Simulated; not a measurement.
# SiC (Moissanite 3C) (F-43m): further runs

One crystal, SiC (Moissanite 3C), is run at these levels: PBE; tasks: elastic constants, Born charges and dielectric tensor.

Everything below comes from runs of the program. Logs are shortened: lines on timing, memory, paths and dates and some standing lists are left out, and cuts for length are marked.

**Measured values to compare with.**

From “Insight into the structural, elastic and electronic properties of a new orthorhombic 6O-SiC polytype”, 2020, pmc:7200658, for a bulk crystal of SiC: band gap 2.4 eV (indirect).

From “Infrared properties of SiC particles”, 1999, arxiv:astro-ph/9903031, for a bulk crystal of SiC: high-frequency dielectric constant 6.49.

The runs below are set against these values where they give the same quantity.

### 1 The crystal as given

Symmetry: F-43m, No. 216, cubic system. The conventional cell has a = 4.358 Å, b = 4.358 Å, c = 4.358 Å, α = 90.00°, β = 90.00°, γ = 90.00°. Si (site symmetry -43m) is surrounded by 4 C at 1.89 Å. C (site symmetry -43m) has 4 Si at 1.89 Å as nearest neighbours.

### 2 Elastic constants, PBE

File input.yaml:

```yaml
crystal:
  lattice:
    - [0.0, 2.179, 2.179]
    - [2.179, 0.0, 2.179]
    - [2.179, 2.179, 0.0]
  atoms:
    - { symbol: Si, position: [0.0, 0.0, 0.0] }
    - { symbol: C, position: [0.75, 0.75, 0.75] }
hamiltonian:
  xc: pbe
  pseudopotentials: { kind: paw }
kpoints:
  mp_grid: { grid: [7, 7, 7] }
scf:
  occupations: { method: fixed }
output:
  forces: true
  stress: true
elastic:
  mode: clamped_ion
  stencil: two_point
```

Potentials or basis: built-in PAW.

Launch:

```
$ dft run input.yaml --threads 2 --pin off --max-ram 5632MiB --backend cpu --events-out ev --progress --plain --runs-dir out
```

Output:

```text
Warning: RAYON_NUM_THREADS=2 ignored (pool sized by the plan → 2); use --threads N
Engine: dft, x86_64-unknown-linux-gnu
Pseudopotentials: kind: paw
Pseudopotential: Si, paw, valence charge 4, recommended cutoff 420 eV (normal), Si.paw
Pseudopotential: C, paw, valence charge 4, recommended cutoff 420 eV (normal), C.paw
Functional definition: PBE
  parameter kappa = 0.804
  parameter beta = 0.06672455060314922
  exchange = pbe_x(kappa = kappa, mu = beta*pi^2/3)
  correlation = pbe_c(beta = beta)
Crystal: 2 atoms, lattice volume = 20.692 Å³
Basis set: ecut = 420 eV, 411 PW (Γ), exchange–correlation on 48×48×48 points (8 copies of the dense FFT grid, shifted against one another)
Bands: 8, of which v1, the nominal top of the filled ones, is band 4 counted from 1 (3 counted from 0)
Symmetry: 24 space group operations
Space group: F-43m (ITA 216), of the structure as read, at distance tolerance 2.7e-5 Å
k-points: 20 of 343 (time reversal used)
Non-local potential: Si, projectors of the file, l = 0: 2, l = 1: 2, l = 2: 2
Non-local potential: C, projectors of the file, l = 0: 2, l = 1: 2, l = 2: 1
PAW form: soft (Blöchl's): semilocal exchange-correlation on the pseudo side does not see the compensation charge
PAW one-centre angular grid: Si, 110 points (default); XC on 64 Gauss nodes
PAW one-centre angular grid: C, 110 points (default); XC on 64 Gauss nodes
Initial density: superposition of atomic densities (neutral atoms: chi_scale 0, normalization atom), corrected by the library's trained network
Initial wavefunctions: pseudopotential atomic-orbital guess
Functional: x = pbe(κ = 0.804, μ = 0.2195149727645171), c = pbe(β = 0.06672455060314922)
SCF iter   1: F=—  HF=-887.153531 eV  |F-HF|=—  |Δ(HF+E_count)|=         —  Δρ=2.08e-3  dr2=8.79e-4  ethr=1.77e-3  ⟨swp⟩=4.8  Hψ=1126  notcnv=0  defer=30
preconditioner: auto → none  [insulator: Δε(μ)=1.576 eV  Ē_g=14.037 eV  n_scr=0 (ndim 8)  ℏωp=23.1 eV  f_vac=0.000  ε∞_Penn≈3.7]
SCF iter   2: F=—  HF=-887.153542 eV  |F-HF|=—  |Δ(HF+E_count)|=   1.10e-5  Δρ=7.80e-4  dr2=7.34e-5  ethr=1.10e-5  ⟨swp⟩=2.4  Hψ=421  notcnv=0  defer=35
SCF iter   3: F=—  HF=-887.153559 eV  |F-HF|=—  |Δ(HF+E_count)|=   1.73e-5  Δρ=3.49e-4  dr2=5.77e-6  ethr=9.17e-7  ⟨swp⟩=2.6  Hψ=237  notcnv=0  defer=22
SCF iter   4: F=—  HF=-887.153584 eV  |F-HF|=—  |Δ(HF+E_count)|=   2.52e-5  Δρ=3.64e-5  dr2=2.24e-7  ethr=7.22e-8  ⟨swp⟩=2.2  Hψ=245  notcnv=0  defer=3
SCF iter   5: F=—  HF=-887.153586 eV  |F-HF|=—  |Δ(HF+E_count)|=   1.50e-6  Δρ=2.69e-6  dr2=7.28e-10  ethr=2.79e-9  ⟨swp⟩=2.1  Hψ=237  notcnv=0
SCF iter   6: F=—  HF=-887.153586 eV  |F-HF|=—  |Δ(HF+E_count)|=   1.71e-9  Δρ=3.57e-7  dr2=1.60e-11  ethr=9.10e-12  ⟨swp⟩=2.1  Hψ=221  notcnv=0
SCF iter   7: F=-887.153586 eV  HF=-887.153586 eV  |F-HF|=1.14e-13  |Δ(HF+E_count)|=  3.93e-11  Δρ=2.95e-8  dr2=8.23e-14  ethr=1.00e-12  ⟨swp⟩=4.2  Hψ=914  notcnv=0
SCF 1 converged in 7 iterations: F = -887.153586 eV  dr2 = 8.23e-14
Crystal: 2 atoms, lattice volume = 20.651 Å³
Symmetry: 8 space group operations
k-points: 40 of 343 (time reversal used)
Initial density: handed on by an earlier stage of this run
Initial wavefunctions: those handed on with the density
iter 1 solved again at ethr=8.65e-7 eV; its pass at ethr=3.10e-3 eV (dr2=6.92e-5 eV) is discarded
SCF iter   1: F=—  HF=-887.152663 eV  |F-HF|=—  |Δ(HF+E_count)|=         —  Δρ=5.32e-4  dr2=6.91e-5  ethr=8.65e-7  ⟨swp⟩=1.0  Hψ=2242  notcnv=0  defer=45
preconditioner: auto → none  [insulator: Δε(μ)=1.583 eV  Ē_g=14.063 eV  n_scr=0 (ndim 8)  ℏωp=23.1 eV  f_vac=0.000  ε∞_Penn≈3.7]
SCF iter   2: F=—  HF=-887.152648 eV  |F-HF|=—  |Δ(HF+E_count)|=   1.59e-5  Δρ=1.50e-4  dr2=3.72e-6  ethr=8.64e-7  ⟨swp⟩=2.5  Hψ=462  notcnv=0  defer=36
SCF iter   3: F=—  HF=-887.152646 eV  |F-HF|=—  |Δ(HF+E_count)|=   1.51e-6  Δρ=5.82e-5  dr2=5.27e-7  ethr=4.65e-8  ⟨swp⟩=2.1  Hψ=473  notcnv=0
SCF iter   4: F=—  HF=-887.152648 eV  |F-HF|=—  |Δ(HF+E_count)|=   1.52e-6  Δρ=1.14e-5  dr2=1.60e-8  ethr=6.59e-9  ⟨swp⟩=2.0  Hψ=480  notcnv=0
SCF iter   5: F=—  HF=-887.152648 eV  |F-HF|=—  |Δ(HF+E_count)|=   7.70e-9  Δρ=8.61e-7  dr2=1.03e-10  ethr=2.00e-10  ⟨swp⟩=2.0  Hψ=480  notcnv=0
SCF iter   6: F=—  HF=-887.152648 eV  |F-HF|=—  |Δ(HF+E_count)|=  6.25e-11  Δρ=6.33e-8  dr2=5.02e-13  ethr=1.29e-12  ⟨swp⟩=2.3  Hψ=464  notcnv=0
SCF iter   7: F=-887.152648 eV  HF=-887.152648 eV  |F-HF|=6.82e-13  |Δ(HF+E_count)|=  4.55e-13  Δρ=6.23e-9  dr2=3.65e-15  ethr=1.00e-12  ⟨swp⟩=4.5  Hψ=985  notcnv=0
SCF 2 converged in 7 iterations: F = -887.152648 eV  dr2 = 3.65e-15
Crystal: 2 atoms, lattice volume = 20.733 Å³
iter 1 solved again at ethr=2.91e-11 eV; its pass at ethr=3.10e-3 eV (dr2=2.33e-9 eV) is discarded
SCF iter   1: F=—  HF=-887.154370 eV  |F-HF|=—  |Δ(HF+E_count)|=         —  Δρ=1.07e-5  dr2=3.21e-9  ethr=2.91e-11  ⟨swp⟩=2.2  Hψ=2407  notcnv=0  defer=44
preconditioner: auto → none  [insulator: Δε(μ)=1.589 eV  Ē_g=14.024 eV  n_scr=0 (ndim 8)  ℏωp=23.1 eV  f_vac=0.000  ε∞_Penn≈3.7]
SCF iter   2: F=—  HF=-887.154373 eV  |F-HF|=—  |Δ(HF+E_count)|=   3.04e-6  Δρ=5.26e-6  dr2=4.79e-10  ethr=2.91e-11  ⟨swp⟩=2.0  Hψ=480  notcnv=0  defer=44
SCF iter   3: F=—  HF=-887.154373 eV  |F-HF|=—  |Δ(HF+E_count)|=   1.62e-8  Δρ=1.66e-6  dr2=4.98e-11  ethr=5.99e-12  ⟨swp⟩=2.0  Hψ=476  notcnv=0  defer=44
SCF iter   4: F=—  HF=-887.154373 eV  |F-HF|=—  |Δ(HF+E_count)|=   1.73e-9  Δρ=8.44e-8  dr2=8.12e-13  ethr=6.23e-13 (applied; sched 1.00e-12)  ⟨swp⟩=2.0  Hψ=479  notcnv=0  defer=44
SCF iter   5: F=-887.154373 eV  HF=-887.154373 eV  |F-HF|=2.27e-13  |Δ(HF+E_count)|=  4.55e-13  Δρ=2.61e-8  dr2=4.87e-14  ethr=1.00e-12  ⟨swp⟩=4.1  Hψ=963  notcnv=0
SCF 3 converged in 5 iterations: F = -887.154373 eV  dr2 = 4.87e-14
Symmetry: 4 space group operations
k-points: 64 of 343 (time reversal used)
iter 1 solved again at ethr=1.55e-7 eV; its pass at ethr=3.10e-3 eV (dr2=1.24e-5 eV) is discarded
SCF iter   1: F=—  HF=-887.153543 eV  |F-HF|=—  |Δ(HF+E_count)|=         —  Δρ=3.10e-4  dr2=1.56e-5  ethr=1.55e-7  ⟨swp⟩=2.2  Hψ=3763  notcnv=0  defer=73
preconditioner: auto → none  [insulator: Δε(μ)=1.594 eV  Ē_g=14.043 eV  n_scr=0 (ndim 8)  ℏωp=23.1 eV  f_vac=0.000  ε∞_Penn≈3.7]
SCF iter   2: F=—  HF=-887.153540 eV  |F-HF|=—  |Δ(HF+E_count)|=   2.25e-6  Δρ=1.12e-4  dr2=1.52e-6  ethr=1.55e-7  ⟨swp⟩=2.1  Hψ=744  notcnv=0  defer=33
SCF iter   3: F=—  HF=-887.153540 eV  |F-HF|=—  |Δ(HF+E_count)|=   5.86e-7  Δρ=1.75e-5  dr2=1.73e-8  ethr=1.90e-8  ⟨swp⟩=2.1  Hψ=762  notcnv=0
SCF iter   4: F=—  HF=-887.153539 eV  |F-HF|=—  |Δ(HF+E_count)|=   8.80e-7  Δρ=2.25e-6  dr2=3.22e-10  ethr=2.17e-10  ⟨swp⟩=2.0  Hψ=767  notcnv=0
SCF iter   5: F=—  HF=-887.153539 eV  |F-HF|=—  |Δ(HF+E_count)|=  3.23e-10  Δρ=2.80e-7  dr2=1.33e-11  ethr=4.02e-12  ⟨swp⟩=2.8  Hψ=821  notcnv=0
SCF iter   6: F=—  HF=-887.153539 eV  |F-HF|=—  |Δ(HF+E_count)|=  1.93e-12  Δρ=1.66e-7  dr2=6.05e-12  ethr=1.67e-13 (applied; sched 1.00e-12)  ⟨swp⟩=2.0  Hψ=755  notcnv=0
SCF iter   7: F=—  HF=-887.153539 eV  |F-HF|=—  |Δ(HF+E_count)|=  1.36e-12  Δρ=6.90e-8  dr2=1.06e-12  ethr=7.56e-14 (applied; sched 1.00e-12)  ⟨swp⟩=1.8  Hψ=632  notcnv=0
SCF iter   8: F=-887.153539 eV  HF=-887.153539 eV  |F-HF|=1.14e-13  |Δ(HF+E_count)|=  2.27e-13  Δρ=1.46e-8  dr2=4.71e-14  ethr=1.00e-12  ⟨swp⟩=2.5  Hψ=1802  notcnv=0
SCF 4 converged in 8 iterations: F = -887.153539 eV  dr2 = 4.71e-14
iter 1 solved again at ethr=1.53e-11 eV; its pass at ethr=3.10e-3 eV (dr2=1.23e-9 eV) is discarded
SCF iter   1: F=—  HF=-887.153536 eV  |F-HF|=—  |Δ(HF+E_count)|=         —  Δρ=7.63e-6  dr2=1.36e-9  ethr=1.53e-11  ⟨swp⟩=2.1  Hψ=3784  notcnv=0  defer=70
preconditioner: auto → none  [insulator: Δε(μ)=1.591 eV  Ē_g=14.043 eV  n_scr=0 (ndim 8)  ℏωp=23.1 eV  f_vac=0.000  ε∞_Penn≈3.7]
SCF iter   2: F=—  HF=-887.153539 eV  |F-HF|=—  |Δ(HF+E_count)|=   3.20e-6  Δρ=3.84e-6  dr2=2.83e-10  ethr=1.53e-11  ⟨swp⟩=2.0  Hψ=768  notcnv=0  defer=70
SCF iter   3: F=—  HF=-887.153539 eV  |F-HF|=—  |Δ(HF+E_count)|=   6.24e-9  Δρ=6.48e-7  dr2=8.70e-12  ethr=3.54e-12  ⟨swp⟩=2.3  Hψ=744  notcnv=0  defer=70
SCF iter   4: F=—  HF=-887.153539 eV  |F-HF|=—  |Δ(HF+E_count)|=  1.77e-10  Δρ=7.71e-8  dr2=6.58e-13  ethr=1.09e-13 (applied; sched 1.00e-12)  ⟨swp⟩=2.0  Hψ=767  notcnv=0  defer=70
SCF iter   5: F=—  HF=-887.153539 eV  |F-HF|=—  |Δ(HF+E_count)|=  7.96e-13  Δρ=3.33e-8  dr2=1.34e-13  ethr=1.00e-12  ⟨swp⟩=4.2  Hψ=1546  notcnv=0
SCF iter   6: F=-887.153539 eV  HF=-887.153539 eV  |F-HF|=0.00e0  |Δ(HF+E_count)|=  3.41e-13  Δρ=2.70e-9  dr2=6.63e-16  ethr=1.00e-12  ⟨swp⟩=4.0  Hψ=1526  notcnv=0
SCF 5 converged in 6 iterations: F = -887.153539 eV  dr2 = 6.63e-16
SCF converged after 7 iterations
Free energy (F): -887.153586 eV
Harris-Foulkes:  -887.153586 eV  (|F-HF|=1.14e-13)
Internal energy: -887.153586 eV  (E = F + TS)
E sigma→0 (E₀):  -887.153586 eV
Fermi energy:    9.482369 eV
--- Per-component energies (eV) ---
  E_band       = 28.713411
  E_kinetic    = 135.748780
  E_local      = -104.435918  (includes V_loc(G=0)·N_el)
  E_nonlocal   = 51.842724
  E_hartree    = 32.074001
  E_xc         = -105.504587
  E_vxc        = -109.371850  (∫ρ·V_xc dr)
  E_paw        = -612.094816  (= ΣΔE_a)
  E_vpaw       = -9.218337  (= ΣTr[D̂ρ^β])
  E_aug_tail   = 0.000011  (compensation charges beyond the density's cutoff)
  E_ewald      = -284.783780
  E_smearing   = -0.000000  (= −TS)
  E_closure    = 0.000000  (closes the sum)
  Σ components = -887.153586   (vs F -887.153586, Δ=0.00e0)
--- Forces (eV/Å), atoms counted from 1 ---
  atom   1  Si    -0.00000000     0.00000000    -0.00000000
  atom   2  C      0.00000000     0.00000000    -0.00000000
  max |Σ_I F_I| component: 1.85e-16 eV/Å
--- Stress (GPa, compression-positive) ---
        3.279571       0.000000      -0.000000
       -0.000000       3.279571       0.000000
       -0.000000       0.000000       3.279571
  P = ⅓ Tr σ = 3.2796 GPa (32.796 kbar)
--- Band table (eV; the first three rows and the last of 20) ---
  k-point 0: bands = ["-5.9227", "9.4824", "9.4824", "9.4824", "15.6956", "16.7897", "16.7897", "16.7897"]
  k-point 1: bands = ["-5.5254", "7.6294", "9.2284", "9.2284", "15.8987", "17.2166", "17.2166", "17.5211"]
  k-point 2: bands = ["-4.3762", "4.3650", "8.7664", "8.7664", "15.3226", "17.3017", "17.3017", "19.1311"]
  k-point 19: bands = ["-0.8783", "2.4166", "4.0349", "5.8914", "14.1711", "18.0568", "19.6565", "20.4050"]
--- Elastic constants: 2 strain directions × 2 members + reference (group order 24) ---
  dense FFT box of the reference and of every strained cell: 24×24×24
  strains applied: 11, 23; error gains: componentwise 1.00 (the most a stress slope's error grows in a printed constant), spectral 1.73 (1 for all six strains in a standard setting)
  C = ∂σ_k/∂η_j (tension-positive GPa; Voigt order 11 22 33 23 13 12):
       396.671    140.123    140.123     -0.000      0.000      0.000
       140.123    396.671    140.123     -0.000      0.000      0.000
       140.123    140.123    396.671     -0.000      0.000      0.000
         0.000     -0.000     -0.000    273.147     -0.000      0.000
         0.000      0.000     -0.000      0.000    273.147     -0.000
        -0.000      0.000     -0.000     -0.000     -0.000    273.147
  reference stress σ⁰ (GPa):     -3.280     -3.280     -3.280     -0.000      0.000      0.000
  C* (energy form; C + prestress term) asymmetry max|C*_kj − C*_jk| = 2.842e-14 GPa — a small one proves nothing (zero by symmetry where the batch's group is 432, −43m or m−3m); a large one is finite-difference/SCF noise where every solve meets its electron count
  moduli (Voigt/Reuss/Hill, GPa): K = 225.64/225.64/225.64   G = 215.20/188.15/201.67   E = 466.14   ν = 0.156
  mechanically stable: yes (min eigenvalue of sym C = 256.55 GPa)
  strain η (Voigt 11):  stress-route row diagonal C_11 = 396.67 GPa, energy-path curvature d²(F+E_count+ΔE)/dδ²/Ω₀ = 395.83 GPa
         δ    σ_11 (GPa)             F (eV)   n_scf  n_hpsi   n_pw
    -2.000e-3      -4.0744        -887.1526476       7    5850    415
     2.000e-3      -2.4877        -887.1543734       5    5066    415
  strain η (Voigt 23):  stress-route row diagonal C_44 = 273.15 GPa, energy-path curvature d²(F+E_count+ΔE)/dδ²/Ω₀ = 274.79 GPa
         δ    σ_23 (GPa)             F (eV)   n_scf  n_hpsi   n_pw
    -2.000e-3      -0.5463        -887.1535389       8   10458    415
     2.000e-3       0.5463        -887.1535389       6    9550    415
```

Run time: 1 s. Hardware: 2 threads of AMD EPYC 9R45 (Zen 5), shared host; peak memory 0.34 GiB.

Results:

```yaml
Free_energy: -887.1536 eV
Pressure: 3.3 GPa
Band_gap_on_the_k_mesh: 1.60 eV, indirect (least direct gap 4.68 eV)
Clamped-ion_elastic_constants_C11_C12_C44: 397, 140, 273 GPa
Voigt_bulk_modulus: 226 GPa
```

Levels at points of the mesh, in eV from the valence-band top:
```csv
k point,band 1,band 2,band 3,band 4,band 5,band 6,band 7,band 8
"(0.00, 0.00, 0.00)",-15.41,0.00,0.00,0.00,6.21,7.31,7.31,7.31
```

Elastic tensor in Voigt notation (GPa, ions clamped, in the Cartesian axes of the cell as first typed):
```
397 140 140   0   0   0
140 397 140   0   0   0
140 140 397   0   0   0
  0   0   0 273   0   0
  0   0   0   0 273   0
  0   0   0   0   0 273
```

Caveat: the cell is more than 3 GPa from zero pressure, which shifts response properties; odd divisions of the mesh miss points on the zone boundary, where band edges often lie, so the gap on the mesh can be too wide.

### 3 Born charges and dielectric tensor, PBE

input.yaml, as its differences from that of step 2:

```diff
@@ -12,3 +12,3 @@
 kpoints:
-  mp_grid: { grid: [7, 7, 7] }
+  mp_grid: { grid: [10, 10, 10] }
 scf:
@@ -16,6 +16,4 @@
 output:
-  forces: true
-  stress: true
-elastic:
-  mode: clamped_ion
-  stencil: two_point
+  eigenvalues: true
+dielectric:
+  method: response
```

Potentials or basis: built-in PAW.

Launch:

```
$ dft run input.yaml --threads 2 --pin off --max-ram 5632MiB --backend cpu --events-out ev --progress --plain --runs-dir out
```

Output:

```text
Warning: RAYON_NUM_THREADS=2 ignored (pool sized by the plan → 2); use --threads N
[... 9 set-up lines as earlier in the session ...]
Crystal: 2 atoms, lattice volume = 20.692 Å³
Basis set: ecut = 420 eV, 411 PW (Γ), exchange–correlation on 48×48×48 points (8 copies of the dense FFT grid, shifted against one another)
Bands: 8, of which v1, the nominal top of the filled ones, is band 4 counted from 1 (3 counted from 0)
[... 1 set-up line as earlier in the session ...]
k-points: 171 of 1000 (irreducible under 4 space group operations, time reversal used)
[... 8 set-up lines as earlier in the session ...]
SCF iter   1: F=—  HF=-887.157031 eV  |F-HF|=—  |Δ(HF+E_count)|=         —  Δρ=2.28e-3  dr2=1.11e-3  ethr=1.77e-3  ⟨swp⟩=4.8  Hψ=9648  notcnv=0  defer=284
preconditioner: auto → none  [insulator: Δε(μ)=1.336 eV  Ē_g=14.040 eV  n_scr=0 (ndim 8)  ℏωp=23.1 eV  f_vac=0.000  ε∞_Penn≈3.7]
SCF iter   2: F=—  HF=-887.156956 eV  |F-HF|=—  |Δ(HF+E_count)|=   7.47e-5  Δρ=8.62e-4  dr2=9.87e-5  ethr=1.38e-5  ⟨swp⟩=2.6  Hψ=3591  notcnv=0  defer=330
SCF iter   3: F=—  HF=-887.156961 eV  |F-HF|=—  |Δ(HF+E_count)|=   4.77e-6  Δρ=3.64e-4  dr2=6.71e-6  ethr=1.23e-6  ⟨swp⟩=2.6  Hψ=2028  notcnv=0  defer=237
[... 30 lines left out ...]
  E_nonlocal   = 51.849446
  E_hartree    = 32.057425
  E_xc         = -105.503257
  E_vxc        = -109.369885  (∫ρ·V_xc dr)
  E_paw        = -612.091573  (= ΣΔE_a)
  E_vpaw       = -9.214388  (= ΣTr[D̂ρ^β])
  E_aug_tail   = 0.000011  (compensation charges beyond the density's cutoff)
  E_ewald      = -284.783780
  E_smearing   = -0.000000  (= −TS)
  E_closure    = -0.000000  (closes the sum)
  Σ components = -887.156988   (vs F -887.156988, Δ=0.00e0)
--- Band table (eV; the first three rows and the last of 171) ---
  k-point 0: bands = ["-5.9243", "9.4796", "9.4796", "9.4796", "15.6933", "16.7893", "16.7893", "16.7893"]
  k-point 1: bands = ["-5.7288", "8.4712", "9.3460", "9.3460", "15.9607", "17.0320", "17.0320", "17.0581"]
  k-point 2: bands = ["-5.1514", "6.3515", "9.0392", "9.0392", "15.6774", "17.3902", "17.3902", "18.2526"]
  k-point 170: bands = ["-0.9342", "2.3875", "4.3169", "5.6316", "14.6300", "17.9608", "19.3463", "20.2252"]
--- Dielectric response (ions clamped): 3 representative field directions + reference, inside a basis on a mesh of 1000 k-points (Σ response iterations 12) ---
  ε∞ (high-frequency dielectric tensor):
        6.960890     0.000000    -0.000000
        0.000000     6.960890     0.000000
       -0.000000     0.000000     6.960890
  Born effective charges Z* (e; rows j = field, columns β = displacement):
    site 0:
         2.71291    0.00000   -0.00000
         0.00000    2.71291    0.00000
         0.00000    0.00000    2.71291
    site 1:
        -2.71291   -0.00000    0.00000
        -0.00000   -2.71291   -0.00000
        -0.00000   -0.00000   -2.71291
  Z* charge neutrality: 9.781e-4 e pre-enforcement
  solved inside a basis spanned on kpoints, on 10×10×10 k-points, its susceptibility summed on 14×14×14: ε∞ is read to err by 2.0e-2, Z* by 9.5e-3 e (field_mesh: kpoints solves on kpoints); Z* is corrected for what the basis lacks
```

It took 3.9 s on 2 threads of AMD EPYC 9R45 (Zen 5), shared host; peak memory 0.48 GiB.

What came out:

| Property | Result |
| --- | --- |
| Free energy | -887.1570 eV |
| Band gap on the k mesh | 1.36 eV, indirect (least direct gap 4.55 eV) |
| Electronic dielectric tensor (diagonal) | 6.96 |
| Born charges (mean of the diagonal) | Si +2.71; C -2.71 e |

Electronic dielectric tensor:
```
6.96 0.00 0.00
0.00 6.96 0.00
0.00 0.00 6.96
```

Born effective charge tensors (e):
atom 1, Si
```
2.71 0.00 0.00
0.00 2.71 0.00
0.00 0.00 2.71
```
atom 2, C
```
-2.71  0.00  0.00
 0.00 -2.71  0.00
 0.00  0.00 -2.71
```

### 4 Against experiment

Step 2. The gap isn't set beside the deposited one, since this odd mesh misses points on the zone boundary.

Step 3. Against the measured gap of SiC, 2.4 eV (indirect; quoted in “Insight into the structural, elastic and electronic properties of a new orthorhombic 6O-SiC polytype”, 2020, pmc:7200658), the calculated 1.36 eV is off by -1.04 eV. The value is that of PBE on a finite k mesh, which can miss the band edges, without temperature or zero-point motion. Semilocal functionals fall short of measured gaps as a rule. Against the measured high-frequency dielectric constant of SiC, 6.49 (quoted in “Infrared properties of SiC particles”, 1999, arxiv:astro-ph/9903031), the calculated 6.96 is off by +7.3 %.
